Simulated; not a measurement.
## TiRh under changes of volume

One of the cells (14.955 Å³/atom); the others are scaled copies at fixed shape and fractional positions:

```
CELL_PARAMETERS angstrom
2.98800 0.00000 0.00000
0.00000 2.98800 0.00000
0.00000 0.00000 3.35000
ATOMIC_POSITIONS crystal
Rh 0.00000 0.00000 0.00000
Ti 0.50000 0.50000 0.50000
```

| Item | Value |
| --- | --- |
| Program | unnamed code |
| Functional | PBEsol |
| Potentials or basis | all-electron LAPW, scalar-relativistic |
| Cutoff | 283 eV (chosen from the basis error) |
| Basis error allowed | 0.0005 eV/atom |
| k mesh | 9 × 9 × 8 |
| Occupations | fermi-dirac, width 0.05 eV |
| Spin | no spin polarisation |

| volume (Å³/atom) | energy over the lowest point (meV/atom) | pressure (GPa) |
| --- | --- | --- |
| 14.057 | ? | ? |
| 14.356 | 0.00 | 1.3 |
| 14.656 | 1.69 | -2.9 |
| 14.955 | 10.87 | -6.7 |
| 15.254 | 26.74 | -10.1 |
| 15.553 | 48.60 | -13.1 |
| 15.852 | 75.80 | -15.8 |

**Question.** What does the run at 14.057 Å³/atom give?

**Answer.** Energy over the lowest point 6.68 meV/atom; pressure 6.0 GPa.

Worked out: A Birch-Murnaghan fit of order 3 (a polynomial in V^(-2/3)) to the other rows has its minimum at 14.44 Å³/atom with B0 = V·E''(V) = 210 GPa and B' = 4.4 at fixed shape and positions, which overstates the stiffness. It gives 6.71 meV/atom at 14.057 Å³/atom, against the run's 6.68, and -dE/dV = 6.0 GPa, against 6.0.

Energies are extrapolated to zero smearing.

Run times: 7 timed runs behind this (PBEsol single point; inputs of 2 atoms) took 22 to 24 s of wall time each (median 24 s), on one thread of Arm Neoverse V2. Launch command: `dft run input.yaml --threads 1 --pin off --max-ram 3072MiB --backend cpu --events-out ev --progress --plain --runs-dir out`. The hosts were shared with other jobs. The program was a development build.
